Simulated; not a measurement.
## NiO2: single point with PBE

NiO2:

```
Ni O
1.0
     1.40213    0.80952    6.97429
    -1.40213    0.80952    6.97429
     0.00000   -1.61904    6.97429
Ni O
1 2
Cartesian
  0.0000 0.0000 0.0000
  0.0000 0.0000 7.9254
  0.0000 0.0000 12.9975
```

The cell comes from a database or a generator and needn't be the stable form of this composition.

```json
{"Program": "unnamed code", "Task": "single point", "Functional": "PBE", "Potentials or basis": "built-in PAW", "Cutoff": "420 eV (not typed: the program's choice for these potentials)", "k mesh": "11 × 11 × 11", "Occupations": "gaussian, width 0.021 eV", "Spin": "collinear spin, ferromagnetic start", "Starting moments": "[1.0, 0.0, 0.0] μB"}
```

- Pressure: 0.9 GPa
- Largest force: 0.029 eV/Å
- Band gap on the k mesh: 1.32 eV, indirect (least direct gap 1.58 eV)
- Net moment: 0.00 μB per cell
- Absolute moment: 0.00 μB per cell

Forces in eV/Å, atoms in the order of the input:
```
Ni   0.000  0.000  0.000
O    0.000  0.000 -0.029
O    0.000  0.000  0.029
```

Stress tensor (GPa, compression positive):
```
 1.39  0.00  0.00
 0.00  1.39  0.00
 0.00  0.00 -0.21
```

Levels at points of the mesh, in eV from the valence-band top:
Spin up:
| k point | band 11 | band 12 | band 13 | band 14 | band 15 | band 16 | band 17 | band 18 | band 19 | band 20 |
| --- | --- | --- | --- | --- | --- | --- | --- | --- | --- | --- |
| (0.00, 0.00, 0.00) | -1.92 | -1.17 | -0.87 | -0.87 | -0.10 | 2.43 | 2.43 | 6.91 | 10.42 | 10.54 |
Spin down:
| k point | band 11 | band 12 | band 13 | band 14 | band 15 | band 16 | band 17 | band 18 | band 19 | band 20 |
| --- | --- | --- | --- | --- | --- | --- | --- | --- | --- | --- |
| (0.00, 0.00, 0.00) | -1.92 | -1.17 | -0.87 | -0.87 | -0.10 | 2.43 | 2.43 | 6.91 | 10.42 | 10.54 |

Wall time 32 s on 2 threads of Intel(R) Xeon(R) Processor @ 2.50GHz (Skylake/Cascade Lake) (shared host), peak memory 0.51 GiB.

Caveat: odd divisions of the mesh miss points on the zone boundary, where band edges often lie, so the gap on the mesh can be too wide; the pressure holds a Pulay correction of +0.6 GPa for the finite cutoff; the starting moments weren't kept. A k mesh can miss the band edges.
